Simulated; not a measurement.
Input and command of a calculation (plane waves; scalar-relativistic PAW potentials unless the input names others):

```yaml
crystal:
  lattice:
    - [4.6456161666, 0.0, 0.0]
    - [-2.3228080833, 4.0232216165, 0.0]
    - [0.0, 0.0, 27.7449486286]
  atoms:
    - { symbol: Ta, position: [0.6666666667, 0.3333333333, 0.3063620738] }
    - { symbol: Ta, position: [0.3333333333, 0.6666666667, 0.3405406352] }
    - { symbol: Ta, position: [0.0, 0.0, 0.3747191965] }
    - { symbol: Ta, position: [0.6666666667, 0.3333333333, 0.4088977579] }
    - { symbol: Ta, position: [0.3333333333, 0.6666666667, 0.4401211977] }
    - { symbol: Ta, position: [0.0, 0.0, 0.4804397157] }
    - { symbol: Ta, position: [0.6666666667, 0.3333333333, 0.5103036228] }
    - { symbol: Ta, position: [0.3333333333, 0.6666666667, 0.5348402802] }
    - { symbol: F, position: [0.6666666667, 0.3333333333, 0.6410183651] }
    - { symbol: Si, position: [0.6666666667, 0.3333333333, 0.69796019] }
    - { symbol: F, position: [0.6664612173, 0.0146296768, 0.7169397308] }
    - { symbol: F, position: [0.9853703232, 0.6518315405, 0.7169397308] }
    - { symbol: F, position: [0.3481684595, 0.3335387827, 0.7169397308] }
basis:
  ecutwfc: 420
kpoints:
  mp_grid: { grid: [6, 6, 1] }
hamiltonian:
  xc: pbe
  dispersion: d3bj
scf:
  occupations: { method: gaussian, width: 0.1 }
  n_extra_bands: 4
output:
  forces: true
  eigenvalues: true
efield:
  axis: 3
  dipole_correction: true
  ramp_width: 0.04
```

```bash
dft run input.yaml --threads 4 --pin off --max-ram 10240MiB --backend cpu --events-out ev --progress --plain --runs-dir out
```

Abridged log:
```
scf.n_extra_bands = 4 over 68 filled bands (N_el = 136.0): the run solves 72 bands
Pseudopotentials: kind: paw
Pseudopotential: Ta, paw, valence charge 13, recommended cutoff 420 eV (normal)
Pseudopotential: F, paw, valence charge 7, recommended cutoff 420 eV (normal)
Pseudopotential: Si, paw, valence charge 4, recommended cutoff 420 eV (normal)
Functional definition: PBE
Crystal: 13 atoms, lattice volume = 518.563 Å³
Basis set: ecut = 420 eV, 10155 PW (Γ), exchange–correlation on 64×64×384 points (8 copies of the dense FFT grid, shifted against one another)
Bands: 72, of which v1, the nominal top of the filled ones, is band 68 counted from 1 (67 counted from 0)
Symmetry: 3 space group operations
Space group: P3 (ITA 143), of the structure as read, at distance tolerance 8.0e-5 Å
k-points: 8 of 36 (time reversal used)
Initial density: superposition of atomic densities (neutral atoms: chi_scale 0, normalization atom), corrected by the library's trained network
Initial wavefunctions: pseudopotential atomic-orbital guess
Functional: x = pbe(κ = 0.804, μ = 0.21951497), c = pbe(β = 0.06672455)
SCF iter   1: F=—  HF=-83328.936036 eV  |F-HF|=—  |Δ(HF+E_count)|=         —  Δρ=7.06e-3  dr2=4.71e0  ethr=1.77e-3  p=-0.121 e·Å  D=-4.22e-2 V/Å  ΔV_dip=1.17 eV  dr2_dipole=1.52e0  V_vac-E_F(+/−)=5.04/3.87 eV  ⟨swp⟩=7.5  Hψ=2518  notcnv=0
efield: sawtooth ramp at fractional position 0.9917 (placed from the atoms, in the widest stretch of the axis that holds none; the zero of the levels goes with the place), width 0.0400; the density the first Hamiltonian is built on has a dipole p = -0.121 e·Å; the dipole correction subtracts the counter field D = -4.22e-2 V/Å, which shifts the + side's vacuum level by +1.17 eV against the − side's; the planar-averaged density in the ramp window peaks in size at 2.8e-5 e/Å³
SCF iter   2: F=—  HF=-83329.002650 eV  |F-HF|=—  |Δ(HF+E_count)|=   6.66e-2  Δρ=9.67e-3  dr2=1.29e1  ethr=1.77e-3  p=0.092 e·Å  D=3.20e-2 V/Å  ΔV_dip=-0.89 eV  dr2_dipole=4.57e0  V_vac-E_F(+/−)=2.64/3.53 eV  ⟨swp⟩=3.1  Hψ=873  notcnv=0  recentre
SCF iter   3: F=—  HF=-83328.797486 eV  |F-HF|=—  |Δ(HF+E_count)|=   2.05e-1  Δρ=2.44e-3  dr2=6.71e-1  ethr=1.77e-3  p=-0.063 e·Å  D=-2.19e-2 V/Å  ΔV_dip=0.61 eV  dr2_dipole=2.36e-1  V_vac-E_F(+/−)=4.26/3.65 eV  ⟨swp⟩=2.8  Hψ=758  notcnv=0
SCF iter   4: F=—  HF=-83328.775544 eV  |F-HF|=—  |Δ(HF+E_count)|=   2.19e-2  Δρ=7.59e-4  dr2=2.26e-2  ethr=4.93e-4  p=0.006 e·Å  D=1.96e-3 V/Å  ΔV_dip=-0.05 eV  dr2_dipole=1.07e-2  V_vac-E_F(+/−)=3.41/3.46 eV  ⟨swp⟩=1.6  Hψ=734  notcnv=0
SCF iter   5: F=—  HF=-83328.774063 eV  |F-HF|=—  |Δ(HF+E_count)|=   1.48e-3  Δρ=3.00e-4  dr2=9.20e-3  ethr=1.66e-5  p=-0.007 e·Å  D=-2.59e-3 V/Å  ΔV_dip=0.07 eV  dr2_dipole=4.07e-3  V_vac-E_F(+/−)=3.49/3.42 eV  ⟨swp⟩=2.1  Hψ=928  notcnv=0
SCF iter   6: F=—  HF=-83328.773885 eV  |F-HF|=—  |Δ(HF+E_count)|=   1.78e-4  Δρ=1.66e-4  dr2=7.50e-4  ethr=6.76e-6  p=-0.012 e·Å  D=-4.10e-3 V/Å  ΔV_dip=0.11 eV  dr2_dipole=4.44e-4  V_vac-E_F(+/−)=3.52/3.40 eV  ⟨swp⟩=1.2  Hψ=578  notcnv=0
SCF iter   7: F=—  HF=-83328.773863 eV  |F-HF|=—  |Δ(HF+E_count)|=   2.21e-5  Δρ=7.22e-5  dr2=4.76e-5  ethr=5.52e-7  p=-0.016 e·Å  D=-5.58e-3 V/Å  ΔV_dip=0.15 eV  dr2_dipole=3.02e-7  V_vac-E_F(+/−)=3.55/3.39 eV  ⟨swp⟩=2.1  Hψ=850  notcnv=0
SCF iter   8: F=—  HF=-83328.774773 eV  |F-HF|=—  |Δ(HF+E_count)|=   9.11e-4  Δρ=2.40e-5  dr2=2.47e-5  ethr=3.50e-8  p=-0.017 e·Å  D=-6.04e-3 V/Å  ΔV_dip=0.17 eV  dr2_dipole=5.99e-6  V_vac-E_F(+/−)=3.55/3.38 eV  ⟨swp⟩=2.5  Hψ=902  notcnv=0
SCF iter   9: F=—  HF=-83328.774774 eV  |F-HF|=—  |Δ(HF+E_count)|=   4.10e-7  Δρ=9.15e-6  dr2=1.08e-6  ethr=1.82e-8  p=-0.018 e·Å  D=-6.11e-3 V/Å  ΔV_dip=0.17 eV  dr2_dipole=1.01e-7  V_vac-E_F(+/−)=3.55/3.38 eV  ⟨swp⟩=2.0  Hψ=736  notcnv=0
SCF iter  10: F=—  HF=-83328.774774 eV  |F-HF|=—  |Δ(HF+E_count)|=   2.73e-7  Δρ=6.26e-6  dr2=1.47e-7  ethr=7.94e-10  p=-0.018 e·Å  D=-6.16e-3 V/Å  ΔV_dip=0.17 eV  dr2_dipole=7.03e-10  V_vac-E_F(+/−)=3.55/3.38 eV  ⟨swp⟩=2.2  Hψ=880  notcnv=0
SCF iter  11: F=-83328.774774 eV  HF=-83328.774774 eV  |F-HF|=2.82e-8  |Δ(HF+E_count)|=   2.36e-8  Δρ=1.47e-6  dr2=1.46e-8  ethr=7.35e-11  p=-0.018 e·Å  D=-6.16e-3 V/Å  ΔV_dip=0.17 eV  dr2_dipole=9.35e-16  V_vac-E_F(+/−)=3.55/3.38 eV  ⟨swp⟩=7.1  Hψ=2520  notcnv=0
SCF 1 converged in 11 iterations: F = -83328.774774 eV  dr2 = 1.46e-8
SCF converged after 11 iterations
Free energy (F): -83328.774774 eV
Harris-Foulkes:  -83328.774774 eV  (|F-HF|=2.82e-8)
Internal energy: -83328.729563 eV  (E = F + TS)
E sigma→0 (E₀):  -83328.752169 eV
Entropy (-TS):   -0.045211 eV (-3.478 meV/atom)
Fermi energy:    3.894669 eV
Dipole field:    D = -0.006165 V/Å  (p = -0.017666 e·Å, saw-weighted, corrected)
Work function:   Φ+ = 3.5493 eV   Φ− = 3.3782 eV
Levels:          The Fermi level and band energies are counted from a zero that moves with the ramp; work functions are not
  E_disp       = -3.885077  (pairwise vdW)
--- Forces (eV/Å), atoms counted from 1 ---
  atom   1  Ta     0.00000000     0.00000000     1.68430709
  atom   2  Ta     0.00000000     0.00000000    -0.00951930
  atom   3  Ta     0.00000000     0.00000000    -1.08386250
  atom   4  Ta     0.00000000     0.00000000    -0.59280018
  atom   5  Ta     0.00000000     0.00000000     0.00994508
  atom   6  Ta     0.00000000     0.00000000     0.00221940
  atom   7  Ta     0.00000000     0.00000000    -0.00365255
  atom   8  Ta     0.00000000     0.00000000    -0.01018919
  atom   9  F      0.00000000     0.00000000     0.01137912
  atom  10  Si     0.00000000     0.00000000    -0.01746541
  atom  11  F     -0.00063041     0.00109030     0.00317828
  atom  12  F     -0.00062902    -0.00109110     0.00317828
  atom  13  F      0.00125943     0.00000080     0.00317828
```

Apart from outputs and the relaxation, which only the reference makes, the input differs from a reference run on usual settings in scf.n_extra_bands: not typed → 4. The reference, at the same geometry, ended its own course with largest force 1.684 eV/Å (on an atom or along a direction that it held fixed), no gap on the mesh. This run converged in 11 SCF iterations with an energy at zero smearing within 0.01 meV/atom of the reference's, largest force 1.684 eV/Å, no gap on the mesh.

The run took 7.5 s on 4 threads of Arm Neoverse V2, on a shared host, peak memory 1.1 GiB.